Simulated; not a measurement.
**ZrHg: what symmetry allows forces and stress to be**

```
CELL_PARAMETERS angstrom
3.19018 -0.01394 0.00000
-0.01394 3.16692 0.00000
0.00000 0.00000 4.33693
ATOMIC_POSITIONS crystal
Zr 0.52892 0.48684 0.50000
Hg 0.97108 0.01316 0.00000
```

These are results of DFT PBE, scalar-relativistic, plane waves, PAW, not measurements.

Plane waves to 420 eV, a k mesh through Γ of 12×12×8 on the computed 2-atom cell and Gaussian smearing (0.10 eV); no spin polarisation.

This distorted cell has space group Pm, with 2 operations.

**Question.** Without a calculation: in which directions can each atom feel a force?

**Answer.** A force must be left unchanged by every operation that keeps its atom in place, so it lies in the space that those operations leave fixed. Atoms that the group maps onto each other feel forces of one size.
```
atom site symmetry operations at the site equivalent to atom allowed force (Cartesian)
 Zr1              m                       2                   1  in the plane normal to (0.00, 0.00, 1.00)
 Hg2              m                       2                   2  in the plane normal to (0.00, 0.00, 1.00)
```

That leaves 4 independent force components of 6, tied by 2 conditions that the forces sum to zero, so 2 remain. A relaxation in this cell that keeps the symmetry moves the atoms in these directions alone.

**Question.** And the stress tensor?

**Answer.** It must be invariant under the point group, which leaves 4 independent components: yz, xz vanish.

**Question.** Do the computed values obey this?

**Answer.** Yes. Forces (eV/Å):
```
Zr1 -0.435  0.197  0.000
Hg2  0.435 -0.197  0.000
```

Stress (GPa, compression positive, xx yy zz yz xz xy): -1.24 -0.92 -1.42 0.00 0.00 -0.09. The program imposes the same operations on density, forces and stress, so this confirms the analysis and is no independent test of the calculation.

Spin–orbit coupling is left out, which can shift energies with elements as heavy as these.

The PBE single point behind this (2 atoms in its input) took 21 s of wall time on one thread (processor not recorded). The command was `dft run input.yaml --threads 1 --pin off --max-ram 1331MiB --backend cpu --events-out ev --progress --plain --runs-dir out`. The program was a development build.
